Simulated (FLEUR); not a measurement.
# YN (Fm-3m) in FLEUR: a series of runs, part 2 of 3

FLEUR MaX-R8.1 (patched build s14). Earlier steps stand in the parts before.

## Step 3: Band structure, LDA exchange alone (X-alpha), collinear spin, ferromagnetic start, spin-orbit coupling

inp.xml reads:

```xml
<?xml version="1.0" encoding="UTF-8" standalone="no"?>
<fleurInput fleurInputVersion="0.39">
   <comment>
      YN                                                                                                  
   </comment>
   <calculationSetup>
      <cutoffs Kmax="4.5" Gmax="22.5" GmaxXC="22.5" numbands="all"/>
      <scfLoop itmax="60" minDistance="0.00001" maxIterBroyd="15" imix="Anderson" alpha="0.05" precondParam="0.0" spinf="2.0"/>
      <coreElectrons ctail="T" frcor="F" kcrel="0" coretail_lmax="0"/>
      <xcFunctional name="x-a" relativisticCorrections="F"/>
      <magnetism jspins="2"/>
      <soc l_soc="T" theta="0.0" phi="0.0" spav="F"/>
      <expertModes spex="0" secvar="F"/>
      <geometryOptimization l_f="F" forcealpha="1.0" forcemix="BFGS" epsdisp="0.00001" epsforce="0.00001"/>
      <ldaU l_linMix="F" mixParam="0.05" spinf="1.0"/>
   </calculationSetup>
   <cell>
      <bzIntegration valenceElectrons="16.0" mode="gauss" fermiSmearingEnergy="0.00734986">
         <kPointListSelection listName="default-1"/>
         <!-- k-points included here -->
         <xi:include xmlns:xi="http://www.w3.org/2001/XInclude" href="kpts.xml"> </xi:include>
      </bzIntegration>
      <!-- symmetry operations included here -->
      <xi:include xmlns:xi="http://www.w3.org/2001/XInclude" href="sym.xml"> </xi:include>
[... 29 lines left out ...]
            <coreConfig>(1s1/2)</coreConfig>
            <valenceConfig>(2s1/2) (2p1/2) (2p3/2)</valenceConfig>
            <stateOccupation state="(2p1/2)" spinUp="0.500000" spinDown="0.500000"/>
            <stateOccupation state="(2p3/2)" spinUp="1.000000" spinDown="1.000000"/>
         </electronConfig>
         <energyParameters s="2" p="2" d="3" f="4"/>
         <lo type="SCLO" l="0" n="2" eDeriv="2"/>
         <lo type="SCLO" l="1" n="2" eDeriv="2"/>
         <lo type="SCLO" l="2" n="3" eDeriv="2"/>
      </species>
   </atomSpecies>
   <atomGroups>
      <atomGroup species="Yttrium (Y.501">
         <relPos label="                   1">.0000000000 .0000000000 .0000000000</relPos>
         <force calculate="T" relaxXYZ="TTT"/>
      </atomGroup>
      <atomGroup species="Nitrogen (N)">
         <relPos label="                   2">1.000/2.000 1.000/2.000 1.000/2.000</relPos>
         <force calculate="T" relaxXYZ="TTT"/>
      </atomGroup>
   </atomGroups>
   <output dos="F" band="F" slice="F">
      <checks vchk="F" cdinf="F"/>
      <bandDOS minEnergy="-.5*Htr" maxEnergy="0.5*Htr" sigma="0.015" storeEVData="T"/>
      <vacuumDOS vacdos="F" integ="F" star="F" nstars="0" locx1="0.0" locy1="0.0" locx2="0.0" locy2="0.0" nstm="0" tworkf="0.0"/>
      <unfoldingBand unfoldBand="F" supercellX="1" supercellY="1" supercellZ="1"/>
      <plotting iplot="0" polar="F">
         <plot TwoD="T" vec1="  1.0  0.0  0.0" vec2="  0.0  1.0  0.0" vec3="  0.0  0.0  1.0" zero="  0.0  0.0  0.0" file="plot"/>
      </plotting>
      <chargeDensitySlicing numkpt="0" minEigenval="0.0" maxEigenval="0.0" nnne="0" pallst="F"/>
      <specialOutput eonly="F"/>
      <magneticCircularDichroism mcd="F" energyLo="-10.0" energyUp="0.0"/>
   </output>
  <!-- We include the file relax.xml here to enable relaxations (see documentation) -->
  <xi:include xmlns:xi="http://www.w3.org/2001/XInclude" href="relax.xml"> <xi:fallback/> </xi:include>
</fleurInput>
```

crystal.txt reads:

```
YN
&input cartesian=F /
0.0000000000  2.4385000000  2.4385000000
2.4385000000  0.0000000000  2.4385000000
2.4385000000  2.4385000000  0.0000000000
1.8897261246
1.0 1.0 1.0

2
39 0.0000000000  0.0000000000  0.0000000000 : 0.501
7 0.5000000000  0.5000000000  0.5000000000

&soc 0.0 0.0 /
&kpt div1=6 div2=6 div3=6 gamma=T /
```

inp.xml (bands) reads:

```
<?xml version="1.0" encoding="UTF-8" standalone="no"?>
<fleurInput fleurInputVersion="0.39">
   <comment>
      YN                                                                                                  
   </comment>
   <calculationSetup>
      <cutoffs Kmax="4.5" Gmax="22.5" GmaxXC="22.5" numbands="all"/>
      <scfLoop itmax="60" minDistance="0.00001" maxIterBroyd="15" imix="Anderson" alpha="0.05" precondParam="0.0" spinf="2.0"/>
      <coreElectrons ctail="T" frcor="F" kcrel="0" coretail_lmax="0"/>
      <xcFunctional name="x-a" relativisticCorrections="F"/>
      <magnetism jspins="2"/>
      <soc l_soc="T" theta="0.0" phi="0.0" spav="F"/>
      <expertModes spex="0" secvar="F"/>
      <geometryOptimization l_f="F" forcealpha="1.0" forcemix="BFGS" epsdisp="0.00001" epsforce="0.00001"/>
      <ldaU l_linMix="F" mixParam="0.05" spinf="1.0"/>
   </calculationSetup>
   <cell>
      <bzIntegration valenceElectrons="16.0" mode="gauss" fermiSmearingEnergy="0.00734986">
         <kPointListSelection listName="path-1"/>
         <!-- k-points included here -->
         <xi:include xmlns:xi="http://www.w3.org/2001/XInclude" href="kpts.xml"> </xi:include>
      </bzIntegration>
      <!-- symmetry operations included here -->
      <xi:include xmlns:xi="http://www.w3.org/2001/XInclude" href="sym.xml"> </xi:include>
      <bulkLattice scale="1.0">
         <bravaisMatrix>
[... 29 lines left out ...]
            <stateOccupation state="(2p1/2)" spinUp="0.500000" spinDown="0.500000"/>
            <stateOccupation state="(2p3/2)" spinUp="1.000000" spinDown="1.000000"/>
         </electronConfig>
         <energyParameters s="2" p="2" d="3" f="4"/>
         <lo type="SCLO" l="0" n="2" eDeriv="2"/>
         <lo type="SCLO" l="1" n="2" eDeriv="2"/>
         <lo type="SCLO" l="2" n="3" eDeriv="2"/>
      </species>
   </atomSpecies>
   <atomGroups>
      <atomGroup species="Yttrium (Y.501">
         <relPos label="                   1">.0000000000 .0000000000 .0000000000</relPos>
         <force calculate="T" relaxXYZ="TTT"/>
      </atomGroup>
      <atomGroup species="Nitrogen (N)">
         <relPos label="                   2">1.000/2.000 1.000/2.000 1.000/2.000</relPos>
         <force calculate="T" relaxXYZ="TTT"/>
      </atomGroup>
   </atomGroups>
   <output dos="F" band="T" slice="F">
      <checks vchk="F" cdinf="F"/>
      <bandDOS minEnergy="-.5*Htr" maxEnergy="0.5*Htr" sigma="0.015" storeEVData="T"/>
      <vacuumDOS vacdos="F" integ="F" star="F" nstars="0" locx1="0.0" locy1="0.0" locx2="0.0" locy2="0.0" nstm="0" tworkf="0.0"/>
      <unfoldingBand unfoldBand="F" supercellX="1" supercellY="1" supercellZ="1"/>
      <plotting iplot="0" polar="F">
         <plot TwoD="T" vec1="  1.0  0.0  0.0" vec2="  0.0  1.0  0.0" vec3="  0.0  0.0  1.0" zero="  0.0  0.0  0.0" file="plot"/>
      </plotting>
      <chargeDensitySlicing numkpt="0" minEigenval="0.0" maxEigenval="0.0" nnne="0" pallst="F"/>
      <specialOutput eonly="F"/>
      <magneticCircularDichroism mcd="F" energyLo="-10.0" energyUp="0.0"/>
   </output>
  <!-- We include the file relax.xml here to enable relaxations (see documentation) -->
  <xi:include xmlns:xi="http://www.w3.org/2001/XInclude" href="relax.xml"> <xi:fallback/> </xi:include>
</fleurInput>
```

Potentials or basis: all-electron, FLAPW.

The run is started by

```bash
> inpgen -f crystal.txt -profile moderate
> # inp.xml edited to the form shown
> fleur
> fleur   # second run, on inp.xml (bands)
```

Wall time 6.4 min (1 thread of Intel Xeon Platinum 8375C at 2.90GHz (Ice Lake), shared host); peak memory 0.25 GiB.

The run converged. Its results:

```yaml
Free_energy: -93400.3237 eV
Band_gap_along_the_path: none (metal or under the smearing width)
Net_moment: 0.00 μB per cell
Valence_electrons_inside_the_program's_atomic_spheres: Y 8.95; N 4.09 (radii Y 2.59, N 1.68 bohr)
```

Levels at the corners of the path, in eV from the Fermi level:
| point | band 13 | band 14 | band 15 | band 16 | band 17 | band 18 | band 19 | band 20 |
| --- | --- | --- | --- | --- | --- | --- | --- | --- |
| Γ | 0.01 | 0.01 | 0.01 | 0.01 | 3.03 | 3.03 | 3.03 | 3.03 |
| X | -0.43 | -0.43 | -0.33 | -0.33 | 0.00 | 0.00 | 6.97 | 6.97 |
| W | -1.64 | -1.64 | -1.50 | -1.50 | 3.92 | 3.92 | 3.95 | 3.95 |
| K | -1.60 | -1.60 | -1.32 | -1.32 | 2.34 | 2.34 | 6.25 | 6.25 |
| Γ | 0.01 | 0.01 | 0.01 | 0.01 | 3.03 | 3.03 | 3.03 | 3.03 |
| L | -2.31 | -2.31 | -2.31 | -2.31 | 5.69 | 5.69 | 6.40 | 6.40 |
| U | -1.60 | -1.60 | -1.32 | -1.32 | 2.34 | 2.34 | 6.25 | 6.25 |
| W | -1.64 | -1.64 | -1.50 | -1.50 | 3.92 | 3.92 | 3.95 | 3.95 |
| L | -2.31 | -2.31 | -2.31 | -2.31 | 5.69 | 5.69 | 6.40 | 6.40 |
| K | -1.60 | -1.60 | -1.32 | -1.32 | 2.34 | 2.34 | 6.25 | 6.25 |
| U | -1.60 | -1.60 | -1.32 | -1.32 | 2.34 | 2.34 | 6.25 | 6.25 |
| X | -0.43 | -0.43 | -0.33 | -0.33 | 0.00 | 0.00 | 6.97 | 6.97 |

Orbital moments (μB): Y +0.000; N +0.000

Core levels (eV from the Fermi level):
```tsv
atom	levels
1 Y	1s1/2 -16825.6, 2s1/2 -2298.4, 2p1/2 -2098.9, 2p3/2 -2022.3, 3s1/2 -359.2, 3p1/2 -285.8, 3p3/2 -273.8, 3d3/2 -144.2, 3d5/2 -142.0
2 N	1s1/2 -370.8
```

Caveat: the k mesh is coarse (spacing up to 0.37 Å⁻¹), so the values aren't converged; with Gaussian smearing the program prints no entropy term, so the energy of a metal isn't a free energy.

## Step 4: Equation of state, PBE, 13.63 Å³/atom (volume scaled by 0.94)

inp.xml reads:

```xml
<?xml version="1.0" encoding="UTF-8" standalone="no"?>
<fleurInput fleurInputVersion="0.39">
   <comment>
      YN                                                                                                  
   </comment>
   <calculationSetup>
      <cutoffs Kmax="4.42" Gmax="13.7" GmaxXC="13.7" numbands="0"/>
      <scfLoop itmax="60" minDistance="0.00001" maxIterBroyd="15" imix="Anderson" alpha="0.05" precondParam="0.0" spinf="2.0" sdNocoIR="T"/>
      <coreElectrons ctail="T" frcor="F" kcrel="0" coretail_lmax="0"/>
      <xcFunctional name="pbe" relativisticCorrections="F"/>
      <magnetism jspins="1"/>
      <soc l_soc="F" theta="0.0" phi="0.0" spav="F"/>
      <expertModes spex="0" secvar="F"/>
      <geometryOptimization l_f="F" forcealpha="1.0" forcemix="BFGS" epsdisp="0.0005" epsforce="0.0002"/>
      <ldaU l_linMix="F" mixParam="0.05" spinf="1.0"/>
   </calculationSetup>
   <cell>
      <bzIntegration valenceElectrons="16.0" mode="hist" fermiSmearingEnergy="0.00183747">
         <kPointListSelection listName="default-1"/>
         <!-- k-points included here -->
         <xi:include xmlns:xi="http://www.w3.org/2001/XInclude" href="kpts.xml"> </xi:include>
      </bzIntegration>
      <!-- symmetry operations included here -->
      <xi:include xmlns:xi="http://www.w3.org/2001/XInclude" href="sym.xml"> </xi:include>
      <bulkLattice scale="0.9795861087">
         <bravaisMatrix>
            <row-1>    0.0000000000000000     4.6080971548370995     4.6080971548370995</row-1>
            <row-2>    4.6080971548370995     0.0000000000000000     4.6080971548370995</row-2>
            <row-3>    4.6080971548370995     4.6080971548370995     0.0000000000000000</row-3>
         </bravaisMatrix>
      </bulkLattice>
   </cell>
   <atomSpecies>
      <species name="Yttrium (Y)" element="Y" atomicNumber="39">
         <mtSphere radius="2.51" gridPoints="857" logIncrement="0.015"/>
         <atomicCutoffs lmax="10" lnonsphr="8"/>
         <electronConfig flipSpins="F">
            <coreConfig>(1s1/2) (2s1/2) (2p1/2) (2p3/2) (3s1/2) (3p1/2) (3p3/2) (3d3/2) (3d5/2)</coreConfig>
            <valenceConfig>(4s1/2) (4p1/2) (4p3/2) (5s1/2) (4d3/2) (4d5/2)</valenceConfig>
            <stateOccupation state="(4d3/2)" spinUp="0.200000" spinDown="0.200000"/>
            <stateOccupation state="(4d5/2)" spinUp="0.300000" spinDown="0.300000"/>
         </electronConfig>
         <energyParameters s="5" p="5" d="4" f="4"/>
         <lo type="SCLO" l="0" n="4" eDeriv="0"/>
         <lo type="SCLO" l="1" n="4" eDeriv="0"/>
         <lo type="SCLO" l="1" n="4" eDeriv="1"/>
         <lo type="SCLO" l="2" n="4" eDeriv="2"/>
         <lo type="SCLO" l="3" n="4" eDeriv="2"/>
      </species>
      <species name="Nitrogen (N)" element="N" atomicNumber="7">
         <mtSphere radius="1.63" gridPoints="555" logIncrement="0.019"/>
         <atomicCutoffs lmax="8" lnonsphr="6"/>
         <electronConfig flipSpins="F">
            <coreConfig>(1s1/2)</coreConfig>
            <valenceConfig>(2s1/2) (2p1/2) (2p3/2)</valenceConfig>
            <stateOccupation state="(2p1/2)" spinUp="0.500000" spinDown="0.500000"/>
            <stateOccupation state="(2p3/2)" spinUp="1.000000" spinDown="1.000000"/>
         </electronConfig>
         <energyParameters s="2" p="2" d="3" f="4"/>
         <lo type="SCLO" l="0" n="2" eDeriv="2"/>
         <lo type="SCLO" l="1" n="2" eDeriv="2"/>
         <lo type="SCLO" l="2" n="3" eDeriv="2"/>
      </species>
   </atomSpecies>
   <atomGroups>
      <atomGroup species="Yttrium (Y)">
         <relPos label="                   1">.0000000000 .0000000000 .0000000000</relPos>
         <force calculate="T" relaxXYZ="TTT"/>
      </atomGroup>
      <atomGroup species="Nitrogen (N)">
         <relPos label="                   2">1.000/2.000 1.000/2.000 1.000/2.000</relPos>
         <force calculate="T" relaxXYZ="TTT"/>
      </atomGroup>
   </atomGroups>
   <output dos="F" band="F" slice="F">
      <checks vchk="F" cdinf="F"/>
      <bandDOS minEnergy="-.5*Htr" maxEnergy="0.5*Htr" sigma="0.015" storeEVData="T"/>
      <vacuumDOS vacdos="F" integ="F" star="F" nstars="0" locx1="0.0" locy1="0.0" locx2="0.0" locy2="0.0" nstm="0" tworkf="0.0"/>
      <unfoldingBand unfoldBand="F" supercellX="1" supercellY="1" supercellZ="1"/>
      <plotting iplot="0" polar="F">
         <plot TwoD="T" vec1="  1.0  0.0  0.0" vec2="  0.0  1.0  0.0" vec3="  0.0  0.0  1.0" zero="  0.0  0.0  0.0" file="plot"/>
      </plotting>
      <chargeDensitySlicing numkpt="0" minEigenval="0.0" maxEigenval="0.0" nnne="0" pallst="F"/>
      <specialOutput eonly="F"/>
      <moessbauerParams electricFieldGradient="T" isomerShift="T" coreHyperfine="T" valenceHyperfine="T"/>
      <magneticCircularDichroism mcd="F" energyLo="-10.0" energyUp="0.0"/>
   </output>
  <!-- We include the file relax.xml here to enable relaxations (see documentation) -->
  <xi:include xmlns:xi="http://www.w3.org/2001/XInclude" href="relax.xml"> <xi:fallback/> </xi:include>
</fleurInput>
```

Potentials or basis: all-electron, FLAPW.

The run is started by

```bash
> inpgen -f crystal.txt -profile fastHighL
> # inp.xml edited to the form shown
> fleur_MPI
```

What it wrote:

```text
Welcome to FLEUR        (www.flapw.de)
      MaX-Release 8.1          (www.max-centre.eu)

 ========== k-point set info ==========
 Selected k-point list: default-1
 k-point list type: mesh
 9 x 9 x 9
 Number of k points: 35

 ------------Calculation Setup---------------------------
 Number of MPI-tasks      :            1
 Number of PE/node        :            1
 Number of OMP-threads    :            1
 Most efficient MPI parallelization for:
           1           5           7          35
 Additional eigenvalue parallelization possible
 Number of basis functions:          353
 Approximate size of matrices (H+S) per k-point:         0.002 GB
 --------------------------------------------------------
 Iteration:     1   Distance:      25.08005315 me/bohr^3
 Iteration:     2   Distance:      20.70125995 me/bohr^3
 Iteration:     3   Distance:       6.41119270 me/bohr^3
 Iteration:     4   Distance:       7.28524700 me/bohr^3
 Iteration:     5   Distance:       1.01935907 me/bohr^3
 Iteration:     6   Distance:       0.73804894 me/bohr^3
 Iteration:     7   Distance:       0.25170522 me/bohr^3
 Iteration:     8   Distance:       0.69346139 me/bohr^3
 Iteration:     9   Distance:       0.03452097 me/bohr^3
 Iteration:    10   Distance:       0.06151721 me/bohr^3
 Iteration:    11   Distance:       0.00654564 me/bohr^3
 Iteration:    12   Distance:       0.00065336 me/bohr^3
 Iteration:    13   Distance:       0.00038105 me/bohr^3
 Iteration:    14   Distance:       0.00005684 me/bohr^3
 Iteration:    15   Distance:       0.00001717 me/bohr^3
 Iteration:    16   Distance:       0.00001634 me/bohr^3
 Iteration:    17   Distance:       0.00000348 me/bohr^3

 ********************************************************************
 Run finished successfully
 Stop message:
   all done
 ********************************************************************
```

out.xml (last iteration):

```text
<iteration numberForCurrentRun="   17" overallNumber="   17">
         <energyParameters units="Htr">
            <atomicEP atomType="1" spin="1" branch="5s" branchLowest="-1.01" branchHighest="2.76" value="0.3402301313"/>
            <atomicEP atomType="1" spin="1" branch="5p" branchLowest="-0.19" branchHighest="3.42" value="0.4475492592"/>
            <atomicEP atomType="1" spin="1" branch="4d" branchLowest="-4.86" branchHighest="1.11" value="0.4641844088"/>
            <atomicEP atomType="1" spin="1" branch="4f" branchLowest="-9.99" branchHighest="2.41" value="0.6847183044"/>
[... 100 lines left out ...]
            </atomTypeDependentContributions>
            <tkbTimesEntropy value="0.0000241775"/>
            <freeEnergy value="-3440.5981104909"/>
            <extrapolationTo0K value="-3440.5980984022"/>
         </totalEnergy>
         <densityConvergence units="me/bohr^3">
            <chargeDensity spin="1" distance="0.0000034843"/>
         </densityConvergence>
      </iteration>
```

Wall time 16 s (1 thread of Intel Xeon 6975P-C (Granite Rapids), shared host); peak memory 0.07 GiB.

What came out:

```
Free energy                                           : -93623.4441 eV
Band gap on the k mesh                                : 0.12 eV, indirect (least direct gap 0.47 eV)
Valence electrons inside the program's atomic spheres : Y 8.86; N 4.03 (radii Y 2.51, N 1.63 bohr)
```

Caveat: an odd mesh through Γ misses points on the zone boundary, where band edges often lie.

## Step 5: Equation of state, PBE, 13.92 Å³/atom (volume scaled by 0.96)

Changes to inp.xml since step 4:

```diff
@@ -24,3 +24,3 @@
       <xi:include xmlns:xi="http://www.w3.org/2001/XInclude" href="sym.xml"> </xi:include>
-      <bulkLattice scale="0.9795861087">
+      <bulkLattice scale="0.9864848297">
          <bravaisMatrix>
```

The run is started by

```bash
> inpgen -f crystal.txt -profile fastHighL
> # inp.xml edited to the form shown
> fleur_MPI
```

Run time: 20 s. Hardware: 1 thread of Intel Xeon 6975P-C (Granite Rapids), shared host; peak memory 0.07 GiB.

Results (log left out):

```
Free energy                                           : -93623.4905 eV
Band gap on the k mesh                                : 0.16 eV, indirect (least direct gap 0.53 eV)
Valence electrons inside the program's atomic spheres : Y 8.82; N 4.02 (radii Y 2.51, N 1.63 bohr)
```

Caveat: an odd mesh through Γ misses points on the zone boundary, where band edges often lie.

## Step 6: Equation of state, PBE, 14.21 Å³/atom (volume scaled by 0.98)

Changes to inp.xml since step 5:

```diff
@@ -24,3 +24,3 @@
       <xi:include xmlns:xi="http://www.w3.org/2001/XInclude" href="sym.xml"> </xi:include>
-      <bulkLattice scale="0.9864848297">
+      <bulkLattice scale="0.9932883884">
          <bravaisMatrix>
```

Potentials or basis: all-electron, FLAPW.

The run is started by

```bash
> inpgen -f crystal.txt -profile fastHighL
> # inp.xml edited to the form shown
> fleur_MPI
```

Run time: 18 s. Hardware: 1 thread of Intel Xeon 6975P-C (Granite Rapids), shared host; peak memory 0.07 GiB.

The run converged. Its results:

```
Free energy                                           : -93623.5211 eV
Band gap on the k mesh                                : 0.20 eV, indirect (least direct gap 0.59 eV)
Valence electrons inside the program's atomic spheres : Y 8.79; N 4.00 (radii Y 2.51, N 1.63 bohr)
```

Caveat: an odd mesh through Γ misses points on the zone boundary, where band edges often lie.

## Step 7: Equation of state, PBE, 14.50 Å³/atom

Changes to inp.xml since step 6:

```diff
@@ -24,3 +24,3 @@
       <xi:include xmlns:xi="http://www.w3.org/2001/XInclude" href="sym.xml"> </xi:include>
-      <bulkLattice scale="0.9932883884">
+      <bulkLattice scale="1.0000000000">
          <bravaisMatrix>
```

The run is started by

```bash
> inpgen -f crystal.txt -profile fastHighL
> # inp.xml edited to the form shown
> fleur_MPI
```

Run time: 18 s. Hardware: 1 thread of Intel Xeon 6975P-C (Granite Rapids), shared host; peak memory 0.07 GiB.

Results (log left out):

| Item | Value |
| --- | --- |
| Free energy | -93623.5386 eV |
| Band gap on the k mesh | 0.24 eV, indirect (least direct gap 0.64 eV) |
| Valence electrons inside the program's atomic spheres | Y 8.76; N 3.99 (radii Y 2.51, N 1.63 bohr) |

Caveat: an odd mesh through Γ misses points on the zone boundary, where band edges often lie.

## Step 8: Equation of state, PBE, 14.79 Å³/atom (volume scaled by 1.02)

Changes to inp.xml since step 7:

```diff
@@ -24,3 +24,3 @@
       <xi:include xmlns:xi="http://www.w3.org/2001/XInclude" href="sym.xml"> </xi:include>
-      <bulkLattice scale="1.0000000000">
+      <bulkLattice scale="1.0066227096">
          <bravaisMatrix>
```

The run is started by

```bash
> inpgen -f crystal.txt -profile fastHighL
> # inp.xml edited to the form shown
> fleur_MPI
```

Run time: 19 s. Hardware: 1 thread of Intel Xeon 6975P-C (Granite Rapids), shared host; peak memory 0.07 GiB.

Results (log left out):

```yaml
Free_energy: -93623.5430 eV
Band_gap_on_the_k_mesh: 0.27 eV, indirect (least direct gap 0.69 eV)
Valence_electrons_inside_the_program's_atomic_spheres: Y 8.74; N 3.97 (radii Y 2.51, N 1.63 bohr)
```

Caveat: an odd mesh through Γ misses points on the zone boundary, where band edges often lie.

(Part 2 of 3 ends here.)
